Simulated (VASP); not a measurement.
Write the native input for VASP 6.6.1 that does the following.

```yaml
Task: single point
Functional: PBE
Potentials_or_basis: VASP PAW PBE potentials, release 64 (Dy, Ge_d, Fe)
Cutoff: 520 eV
k_mesh: 9 × 9 × 9
Occupations: fermi-dirac, width 0.05 eV
Spin: collinear spin, ferromagnetic start
Starting_moments: "[5.0, 0.0, 0.0, 3.0, 3.0] μB"
Further_INCAR_settings: ALGO = Normal; EDIFF = 1e-07; NBANDS = 44
```

The structure of DyFe2Ge2 lies in POSCAR:

```
DyFe2Ge2
1.0
   -1.9785000000      1.9785000000      5.2245000000
    1.9785000000     -1.9785000000      5.2245000000
    1.9785000000      1.9785000000     -5.2245000000
Dy Ge Fe
1 2 2
Direct
    0.0000000000      0.0000000000      0.0000000000
    0.6200000000      0.6200000000      0.0000000000
    0.3800000000      0.3800000000      0.0000000000
    0.2500000000      0.7500000000      0.5000000000
    0.7500000000      0.2500000000      0.5000000000
```

One way to write it, as run:

INCAR

```
SYSTEM = DyFe2Ge2
PREC = Accurate ; ENCUT = 520
EDIFF = 1E-7 ; ISMEAR = -1
SIGMA = 0.05 ; LREAL = .FALSE.
LASPH = .TRUE. ; NELM = 120
ALGO = Normal ; ISIF = 2
LWAVE = .FALSE. ; LCHARG = .FALSE.
ISPIN = 2 ; MAGMOM = 5 0 0 3 3
LORBIT = 11 ; LMAXMIX = 6
GGA = PE ; NBANDS = 44
```

KPOINTS

```
Automatic mesh
0
G
  9 9 9
  0 0 0
```

Potentials or basis: VASP PAW PBE potentials, release 64 (Dy, Ge_d, Fe).

Command:

```bash
$ cat potpaw_PBE.64/Dy/POTCAR potpaw_PBE.64/Ge_d/POTCAR potpaw_PBE.64/Fe/POTCAR > POTCAR
$ mpirun -np 1 vasp_std > vasp.out
```

It gave:

The pressure is -1.0 GPa, the largest force is 0.724 eV/Å and the band gap on the k mesh is none (metal or under the smearing width). The net moment is 7.24 μB per cell. The site moments are Dy +4.58; Ge -0.07; Fe +1.36 μB and the valence electrons inside the program's atomic spheres are Dy 17.74; Ge 12.55; Fe 7.21.

Caveat: the magnetic or orbital state may not be the lowest; spin-orbit coupling is left out, which moves the levels of the heavy elements; without U or exact exchange the f levels are misplaced, which can close gaps and shift moments and volumes.

Run time: 43 min on 1 thread of Intel(R) Xeon(R) 6975P-C (Granite Rapids), on a shared host, peak memory 0.74 GiB.
